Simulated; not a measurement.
# TiCo3 (Pm-3m): further runs, part 2 of 2

Earlier steps stand in the parts before.

## (4) Projected density of states, r2SCAN, collinear spin, ferromagnetic start

input.yaml reads:

```yaml
crystal:
  lattice:
    - [3.571, 0.0, 0.0]
    - [0.0, 3.571, 0.0]
    - [0.0, 0.0, 3.571]
  atoms:
    - { symbol: Co, position: [0.5, 0.5, 0.0], spin: 2.0 }
    - { symbol: Co, position: [0.5, 0.0, 0.5], spin: 2.0 }
    - { symbol: Co, position: [0.0, 0.5, 0.5], spin: 2.0 }
    - { symbol: Ti, position: [0.0, 0.0, 0.0], spin: 1.0 }
hamiltonian:
  xc: r2scan
  pseudopotentials: { kind: paw }
magnetization:
  spin_polarized: true
kpoints:
  mp_grid: { grid: [4, 4, 4] }
scf:
  occupations: { method: fermi_dirac, width: 0.05 }
  n_extra_bands: 10
output:
  forces: true
  stress: true
  eigenvalues: true
  dos: { projected: true, de: 0.05, nscf_kmesh: { grid: [6, 6, 6] } }
  write_density: true
  write_potential: true
  elf: true
  volumetric_format: npy
```

The run is started by

```bash
dft run input.yaml --threads 2 --pin off --max-ram 5632MiB --backend cpu --events-out ev --progress --plain --runs-dir out
```

Wall time 8.7 s (2 threads of Intel Xeon Platinum 8375C at 2.90GHz (Ice Lake), shared host); peak memory 0.54 GiB.

The run converged. Its results:

```yaml
Free_energy: -17899.7020 eV
Pressure: 3.3 GPa
Band_gap_on_the_k_mesh: none (metal or under the smearing width)
Net_moment: 2.94 μB per cell
Absolute_moment: 5.16 μB per cell
Site_moments: Co +1.33; Ti -0.59 μB
Density_of_states_at_the_Fermi_level: 3.80 states/eV per cell
```

Levels at points of the mesh, in eV from the Fermi level:
Spin up:
| k point | band 31 | band 32 | band 33 | band 34 | band 35 | band 36 |
| --- | --- | --- | --- | --- | --- | --- |
| (0.00, 0.00, 0.00) | -0.72 | -0.72 | 1.93 | 1.93 | 2.92 | 2.92 |
| (0.00, 0.00, -0.50) | -1.91 | -1.76 | -0.72 | 0.95 | 0.95 | 1.34 |
| (0.00, -0.50, -0.50) | -1.77 | -1.74 | -1.71 | 1.01 | 1.01 | 1.53 |
| (-0.50, -0.50, -0.50) | -1.08 | -0.69 | 0.41 | 0.41 | 0.41 | 1.47 |
Spin down:
```
              k point  band 28  band 29  band 30  band 31  band 32  band 33
   (0.00, 0.00, 0.00)     0.69     1.01     1.01     1.01     1.50     2.63
  (0.00, 0.00, -0.50)    -0.60    -0.48    -0.22     0.26     0.83     0.83
 (0.00, -0.50, -0.50)    -1.47    -0.58    -0.12    -0.12    -0.12    -0.05
(-0.50, -0.50, -0.50)    -0.86    -0.86    -0.20    -0.20    -0.20     1.13
```

States per cell in windows of 0.5 eV (zero at the Fermi level; states under -8 eV left out):
| from (eV) | up | down | Co 3d up | Co 3d down | Ti 3d down | Ti 3d up | Co 4s up | Co 4s down |
| --- | --- | --- | --- | --- | --- | --- | --- | --- |
| -8.0 | 0.06 | 0.08 | 0.00 | 0.00 | 0.00 | 0.00 | 0.04 | 0.05 |
| -7.5 | 0.09 | 0.11 | 0.00 | 0.00 | 0.00 | 0.00 | 0.06 | 0.07 |
| -7.0 | 0.13 | 0.14 | 0.01 | 0.01 | 0.01 | 0.00 | 0.09 | 0.09 |
| -6.5 | 0.19 | 0.17 | 0.03 | 0.01 | 0.01 | 0.01 | 0.12 | 0.12 |
| -6.0 | 0.23 | 0.21 | 0.05 | 0.02 | 0.02 | 0.02 | 0.13 | 0.13 |
| -5.5 | 0.64 | 0.28 | 0.34 | 0.05 | 0.05 | 0.08 | 0.17 | 0.13 |
| -5.0 | 1.29 | 0.50 | 0.88 | 0.16 | 0.09 | 0.13 | 0.20 | 0.17 |
| -4.5 | 1.75 | 0.69 | 1.50 | 0.30 | 0.17 | 0.13 | 0.06 | 0.17 |
| -4.0 | 2.10 | 0.92 | 1.91 | 0.55 | 0.20 | 0.10 | 0.02 | 0.10 |
| -3.5 | 1.16 | 1.48 | 1.06 | 1.11 | 0.23 | 0.05 | 0.03 | 0.04 |
| -3.0 | 2.69 | 1.29 | 2.42 | 1.01 | 0.19 | 0.12 | 0.10 | 0.02 |
| -2.5 | 2.88 | 1.53 | 2.64 | 1.16 | 0.20 | 0.12 | 0.06 | 0.04 |
| -2.0 | 1.70 | 1.77 | 1.56 | 1.41 | 0.17 | 0.07 | 0.02 | 0.05 |
| -1.5 | 1.35 | 1.71 | 1.03 | 1.43 | 0.18 | 0.14 | 0.06 | 0.03 |
| -1.0 | 0.50 | 1.83 | 0.35 | 1.49 | 0.22 | 0.06 | 0.02 | 0.03 |
| -0.5 | 0.09 | 1.15 | 0.03 | 0.95 | 0.12 | 0.02 | 0.01 | 0.02 |
| 0.0 | 0.05 | 1.57 | 0.01 | 1.42 | 0.09 | 0.02 | 0.01 | 0.02 |
| 0.5 | 0.54 | 1.13 | 0.16 | 1.05 | 0.06 | 0.16 | 0.12 | 0.01 |
| 1.0 | 1.99 | 0.65 | 0.48 | 0.46 | 0.16 | 1.18 | 0.20 | 0.02 |
| 1.5 | 0.87 | 1.74 | 0.17 | 0.79 | 0.85 | 0.65 | 0.02 | 0.04 |
| 2.0 | 0.37 | 1.85 | 0.05 | 0.87 | 0.82 | 0.28 | 0.01 | 0.10 |
| 2.5 | 0.62 | 0.76 | 0.05 | 0.20 | 0.44 | 0.48 | 0.03 | 0.08 |
| 3.0 | 0.58 | 0.31 | 0.05 | 0.06 | 0.15 | 0.40 | 0.06 | 0.05 |
| 3.5 | 0.17 | 0.15 | 0.01 | 0.03 | 0.06 | 0.09 | 0.02 | 0.02 |
| 4.0 | 0.23 | 0.25 | 0.02 | 0.04 | 0.08 | 0.10 | 0.03 | 0.03 |
| 4.5 | 0.41 | 0.38 | 0.03 | 0.05 | 0.10 | 0.15 | 0.06 | 0.06 |
| 5.0 | 0.38 | 0.36 | 0.02 | 0.05 | 0.07 | 0.10 | 0.05 | 0.06 |
| 5.5 | 0.32 | 0.32 | 0.02 | 0.03 | 0.05 | 0.07 | 0.04 | 0.05 |
| 6.0 | 0.23 | 0.24 | 0.01 | 0.02 | 0.03 | 0.04 | 0.03 | 0.03 |
| 6.5 | 0.17 | 0.17 | 0.01 | 0.01 | 0.02 | 0.02 | 0.02 | 0.02 |
| 7.0 | 0.12 | 0.12 | 0.00 | 0.01 | 0.01 | 0.01 | 0.01 | 0.01 |
| 7.5 | 0.03 | 0.03 | 0.00 | 0.00 | 0.00 | 0.00 | 0.00 | 0.00 |

Caveat: the k mesh is coarse (spacing up to 0.44 Å⁻¹), so the values aren't converged; the magnetic or orbital state may not be the lowest; the PAW data sets come from PBE, with cores solved anew for the run's functional, which leaves a small shift of forces and pressure; the starting moments weren't kept.

## (5) Projected density of states, HSE06, collinear spin, ferromagnetic start

input.yaml: that of step 4 with these lines changed.

```diff
@@ -11,3 +11,3 @@
 hamiltonian:
-  xc: r2scan
+  xc: hse06
   pseudopotentials: { kind: paw }
@@ -24,3 +24,3 @@
   eigenvalues: true
-  dos: { projected: true, de: 0.05, nscf_kmesh: { grid: [6, 6, 6] } }
+  dos: { projected: true, de: 0.05 }
   write_density: true
```

Potentials or basis: built-in PAW.

The run is started by

```bash
dft run input.yaml --threads 2 --pin off --max-ram 5632MiB --backend cpu --events-out ev --progress --plain --runs-dir out
```

The log of the run:

```text
[... 279 lines left out ...]
  k-point 2 ↑: bands = ["-83.3860", "-83.3696", "-83.3529", "-45.1943", "-45.1943", "-45.1852", "-45.1603", "-45.1603", "-45.1494", "-45.0356", "-44.9993", "-44.9993", "-42.2759", "-16.9675", "-16.8902", "-16.8902", "11.7069", "12.3147", "12.5193", "13.0266", "13.5837", "14.0802", "14.0802", "14.1877", "14.5526", "14.5526", "14.8091", "14.8673", "14.9657", "15.2957", "15.5620", "15.5620", "17.1169", "20.2184", "20.2184", "20.4672", "22.1604", "22.7475", "28.2480", "28.2480", "28.9177", "28.9177"]
  k-point 9 ↓: bands = ["-80.9515", "-80.9515", "-80.9515", "-43.3329", "-42.6746", "-42.6746", "-42.6746", "-42.6454", "-42.4581", "-42.4581", "-42.4581", "-42.3302", "-42.3302", "-18.1141", "-18.1141", "-18.1141", "12.8166", "12.8166", "12.8166", "13.3803", "16.5213", "16.5213", "16.9752", "16.9752", "16.9752", "17.7410", "18.2068", "18.2068", "18.2068", "18.2793", "18.2793", "18.2793", "21.1542", "21.1542", "21.1542", "21.8061", "21.8061", "22.0059", "22.0059", "22.0059", "27.6909", "27.6909"]
```

rho_z.tsv:

```text
# z_ang	rho[e/angstrom^3]	rho_spin[e/angstrom^3]
# format = dft-planar-average/11
# lattice	3.571000000	0.000000000	0.000000000
# lattice	0.000000000	3.571000000	0.000000000
# lattice	0.000000000	0.000000000	3.571000000
# sites	4
# site	27	1.785500000	1.785500000	0.000000000
# site	27	1.785500000	0.000000000	1.785500000
# site	27	0.000000000	1.785500000	1.785500000
# site	22	0.000000000	0.000000000	0.000000000
0.000000	2.651384e0	1.241479e-1
0.148792	2.335477e0	7.625815e-2
0.297583	1.652381e0	3.527417e-3
0.446375	1.021786e0	-2.507147e-2
0.595167	6.132653e-1	-2.675423e-2
0.743958	4.134656e-1	-2.258808e-2
[... 16 lines left out ...]
3.273417	1.652381e0	3.527417e-3
3.422208	2.335477e0	7.625815e-2
```

It took 85 s on 2 threads of Intel Xeon Platinum 8375C at 2.90GHz (Ice Lake), shared host; peak memory 0.97 GiB.

What came out:

```
Free energy                          : -17871.8434 eV
Pressure                             : 12.0 GPa
Band gap on the k mesh               : none (metal or under the smearing width)
Net moment                           : 2.94 μB per cell
Absolute moment                      : 6.24 μB per cell
Site moments                         : Co +1.51; Ti -0.91 μB
Density of states at the Fermi level : 0.98 states/eV per cell
```

States per cell in windows of 1 eV (zero at the Fermi level; states under -8 eV left out):
| from (eV) | up | down | Co 3d up | Co 3d down | Ti 3d down | Ti 3d up | Co 4s up | Co 4s down |
| --- | --- | --- | --- | --- | --- | --- | --- | --- |
| -8.0 | 0.42 | 0.30 | 0.13 | 0.03 | 0.02 | 0.01 | 0.21 | 0.18 |
| -7.0 | 2.77 | 0.70 | 2.10 | 0.17 | 0.10 | 0.16 | 0.35 | 0.33 |
| -6.0 | 3.65 | 1.16 | 3.36 | 0.59 | 0.21 | 0.14 | 0.08 | 0.26 |
| -5.0 | 5.08 | 2.46 | 4.73 | 1.72 | 0.43 | 0.13 | 0.16 | 0.17 |
| -4.0 | 2.78 | 2.96 | 2.46 | 2.16 | 0.45 | 0.12 | 0.12 | 0.11 |
| -3.0 | 1.39 | 3.15 | 1.15 | 2.54 | 0.32 | 0.07 | 0.05 | 0.05 |
| -2.0 | 0.63 | 1.63 | 0.20 | 1.31 | 0.16 | 0.16 | 0.09 | 0.04 |
| -1.0 | 0.08 | 1.43 | 0.01 | 0.99 | 0.35 | 0.02 | 0.02 | 0.03 |
| 0.0 | 1.17 | 1.29 | 0.25 | 0.68 | 0.54 | 0.42 | 0.30 | 0.03 |
| 1.0 | 2.00 | 2.15 | 0.30 | 1.49 | 0.54 | 1.42 | 0.11 | 0.04 |
| 2.0 | 0.84 | 3.55 | 0.09 | 2.20 | 1.10 | 0.66 | 0.02 | 0.12 |
| 3.0 | 0.89 | 0.98 | 0.04 | 0.52 | 0.26 | 0.71 | 0.07 | 0.14 |
| 4.0 | 0.54 | 0.45 | 0.03 | 0.10 | 0.13 | 0.27 | 0.05 | 0.05 |
| 5.0 | 0.86 | 0.85 | 0.04 | 0.14 | 0.16 | 0.30 | 0.10 | 0.10 |
| 6.0 | 0.52 | 0.51 | 0.02 | 0.06 | 0.07 | 0.11 | 0.06 | 0.08 |
| 7.0 | 0.17 | 0.16 | 0.01 | 0.01 | 0.01 | 0.02 | 0.01 | 0.02 |

Caveat: the k mesh is coarse (spacing up to 0.44 Å⁻¹), so the values aren't converged, least of all with exact exchange; the magnetic or orbital state may not be the lowest; the pressure holds a Pulay correction of +0.3 GPa for the finite cutoff; the PAW data sets come from PBE, with cores solved anew for the run's functional, which leaves a small shift of forces and pressure; the starting moments weren't kept; the thresholds are loose for stress.

## (6) The runs side by side

```tsv
level	cutoff (eV)	gap on the mesh (eV)	pressure (GPa)	moment (μB)
PBEsol	420	none	-8.6	0.53
r2SCAN	500	none	3.3	2.94
HSE06	420	none	12.0	2.94
```

Alike in all rows: task projected density of states; potentials or basis built-in PAW; spin collinear, ferromagnetic start; cell as given; k mesh 4 × 4 × 4; smearing fermi-dirac 0.05 eV; the mesh is coarse, so values aren't converged.

Caveats: all runs use coarse meshes; the PAW data sets come from PBE, with cores solved anew for the run's functional, which leaves a small shift of forces and pressure; the starting moments weren't kept; the magnetic or orbital state may not be the lowest (some runs); the thresholds are loose for stress (some runs).

Absolute energies hang on the potentials; compare differences alone.
